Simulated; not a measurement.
Structures of TeSe: which is lowest?

Plane-wave DFT with scalar-relativistic PAW potentials, cutoff 500 eV, Γ-centred meshes chosen by cell and gap, Gaussian smearing with energies taken to zero width. Every cell was relaxed (cell and atoms) in a run of its own, within the symmetry of its start. Functional: r2SCAN.

Relaxed structures (starts from databases or built by putting these elements on another compound's sites):
A. P6_3/mmc, 4 atoms in the computed cell, a = 3.939 Å, c = 7.992 Å; sites (symmetry × multiplicity) Te -3m. × 2, Se -6m2 × 2; start: built
B. P1, 6 atoms in the computed cell, a = 4.444 Å, b = 4.541 Å, c = 10.904 Å, α = 88.8°, β = 89.3°, γ = 61.7°; sites (symmetry × multiplicity) Te 1 × 1 + 1 × 1 + 1 × 1, Se 1 × 1 + 1 × 1 + 1 × 1; start: database
C. P-6m2, 2 atoms in the computed cell, a = 3.834 Å, c = 4.123 Å; sites (symmetry × multiplicity) Te -6m2 × 1, Se -6m2 × 1; start: built

**Question.** Rank them by energy. Could pressure change the order?

**Answer.**
```csv
structure,group,E − E(lowest) (meV/atom),V (Å³/atom),gap on mesh (eV)
B,P1,0.0,32.29,0.91
A,P6_3/mmc,281,26.84,0.00
C,P-6m2,311,26.24,0.00
```

B is lowest, 281 meV/atom under A. C is denser by 6.05 Å³/atom, so pressure favours it: ΔE/ΔV, with ΔE in eV and 1 eV/Å³ = 160.2 GPa, gives about 8 GPa for equal enthalpy if both cells were rigid, a rough figure since the two compress differently. Other structures may lie lower than all of these, and vibrations aren't counted.

Spin-orbit coupling is left out, which matters for the bands of heavy elements.

Timing: 3 timed runs behind this (r2SCAN cell relaxation; inputs of 2 to 6 atoms) took 1.9 to 7.7 min of wall time each, on 1 to 2 threads of various Arm Neoverse and Intel Xeon processors. Launch command of the longest: `dft run input.yaml --threads 1 --pin off --max-ram 2560MiB --backend cpu --events-out ev --progress --plain --runs-dir out`. The hosts were shared, so the times are rough. The program was a development build.
